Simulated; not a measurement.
NaCoO2: do energies and stresses tell the same story?

All numbers below come from DFT PBE, scalar-relativistic, plane waves, PAW.

Cutoff 420 eV; k points 12×12×12 on the computed 4-atom cell (Γ-centred); Gaussian smearing, width 0.02 eV; no spin polarisation.

Relaxed cell: R-3m, a = 2.927 Å, b = 2.927 Å, c = 15.595 Å, α = 90.00°, β = 90.00°, γ = 120.00°, 4 atoms in the primitive cell. Whether it is the stable form of this composition wasn't checked.

Energies at zero smearing and pressures from the stress tensor, at volumes with shape and atoms relaxed:
```
V (Å³/atom) E − E(first) (meV/atom) P (GPa)
      8.486                     0.00    23.37
      8.775                   -35.31    15.98
      9.064                   -58.36     9.76
      9.353                   -71.05     4.49
      9.643                   -75.04     0.03
      9.932                   -71.59    -3.74
     10.221                   -61.91    -6.93
     10.607                   -40.89   -10.42
```

Check P = −dE/dV between neighbouring volumes, and get the bulk modulus from the pressures alone.

With 1 eV/Å³ = 160.2 GPa:
```
middle V (Å³/atom)  −ΔE/ΔV (GPa) mean P (GPa)
             8.630        19.555        19.674
             8.919        12.766        12.869
             9.209         7.033         7.126
             9.498         2.205         2.262
             9.787        -1.909        -1.855
            10.077        -5.361        -5.332
            10.414        -8.730        -8.675
```

The two differ by 0.12 GPa at most. The mean of two end pressures misses the average over a step by about ΔV² P″/12, up to 0.10 GPa here; with that taken off 0.02 GPa remains. Around V = 9.643 Å³/atom, the two neighbours give B = −V ΔP/ΔV = 9.643 × 8.23 / 0.579 = 137.2 GPa, against B0 = 136.0 GPa from the Birch–Murnaghan fit of the energies.

A ferromagnetic start lost its moments in a first run, so spin was left out; other magnetic orders weren't tried.

Cost: 9 runs of about 5.5 core-minutes in all, on Arm Neoverse V2 (shared hosts).